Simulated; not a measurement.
Runs of the program on LiHg. Symmetry: Pm-3m, No. 221, cubic system. Conventional cell: a = 3.287 Å, b = 3.287 Å, c = 3.287 Å, α = 90.00°, β = 90.00°, γ = 90.00°. Hg (site symmetry m-3m) has 8 Li at 2.85 Å as nearest neighbours. Around Li (site symmetry m-3m) lie 8 Hg at 2.85 Å.

```tsv
level	pressure (GPa)	relaxed volume (Å³/atom)
revPBE	0.0	19.79
PBEsol	0.0	17.39
LDA	0.0	(b)
RPBE	0.0	20.03
BLYP	0.0	(a)
```

Alike in all rows: task relaxation of cell and atoms; potentials or basis all-electron LAPW, scalar-relativistic; no spin polarisation; cell relaxed; k mesh 8 × 8 × 8; smearing fermi-dirac 0.05 eV; basis error allowed 0.001 eV/atom.

Task: Fill in the values left out.

Result: (a) 20.49; (b) 16.39.

Caveats: the volume moved by over 15 % (some runs).

Runs at the PBE level aren't shown here.

Run times: 5 timed runs behind this (inputs of 2 atoms) took 13 to 16 s of wall time each (median 16 s), on one thread of Arm Neoverse V2. The hosts were shared with other jobs. The program was a development build.
